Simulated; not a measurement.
An 8-atom cell of BaCuSF (P4/nmm) from a materials database, relaxed with r2SCAN. It is tetragonal, P4/nmm (No. 129); conventional cell a = 4.092 Å, c = 9.070 Å, 18.99 Å³ an atom. Ba has 4 F at 2.61 Å and 4 S at 3.31 Å; Cu has 4 S at 2.42 Å; S has 4 Cu at 2.42 Å and 4 Ba at 3.31 Å; F has 4 Ba at 2.61 Å.

```cif
data_structure
_symmetry_space_group_name_H-M 'P 1'
_symmetry_Int_Tables_number 1
_cell_length_a 4.0922
_cell_length_b 4.0922
_cell_length_c 9.0703
_cell_angle_alpha 90.000
_cell_angle_beta 90.000
_cell_angle_gamma 90.000
_cell_volume 151.89
loop_
_atom_site_label
_atom_site_type_symbol
_atom_site_fract_x
_atom_site_fract_y
_atom_site_fract_z
_atom_site_occupancy
Ba1 Ba 0.00000 0.50000 0.82093 1
Ba2 Ba 0.50000 0.00000 0.17907 1
Cu1 Cu 0.50000 0.50000 0.50000 1
Cu2 Cu 0.00000 0.00000 0.50000 1
S1 S 0.00000 0.50000 0.35673 1
S2 S 0.50000 0.00000 0.64327 1
F1 F 0.50000 0.50000 0.00000 1
F2 F 0.00000 0.00000 0.00000 1
```

The questions ask for values computed with an electronic-structure code on this geometry. (Simulation; spin polarisation is off.)

Q: Is there a gap with r2SCAN, and of what kind?

A: With r2SCAN the gap is 1.86 eV and direct, at Γ.

Q: What does PBE give for the gap (6×6×4 mesh)?

A: With PBE the gap is 1.59 eV and direct, at Γ. The gap differs by -0.27 eV from r2SCAN's.

Q: How does the gap change from r2SCAN to HSE06 (4×4×2)?

A: HSE06 gives a direct gap of 2.77 eV at Γ. The gap differs by +0.91 eV from r2SCAN's.

The runs are scalar-relativistic, without spin-orbit coupling.

The meshes of the hybrids are coarse, so their gaps aren't converged to the digits shown.

Wall-clock times with 8 atoms in the input: PBE band structure, 7.8 s; r2SCAN single point, 9.2 s; PBE relaxation, 22 s; r2SCAN relaxation, 47 s; HSE06 single point, 79 s. They ran on 4 threads of Intel Xeon Platinum 8559C (Emerald Rapids). Launch command: `dft run input.yaml --threads 4 --pin off --max-ram 5529MiB --backend cpu --events-out ev --progress --plain --runs-dir out`. The times give a sense of scale, and aren't a controlled comparison. The hosts were shared, and the program was a development build.
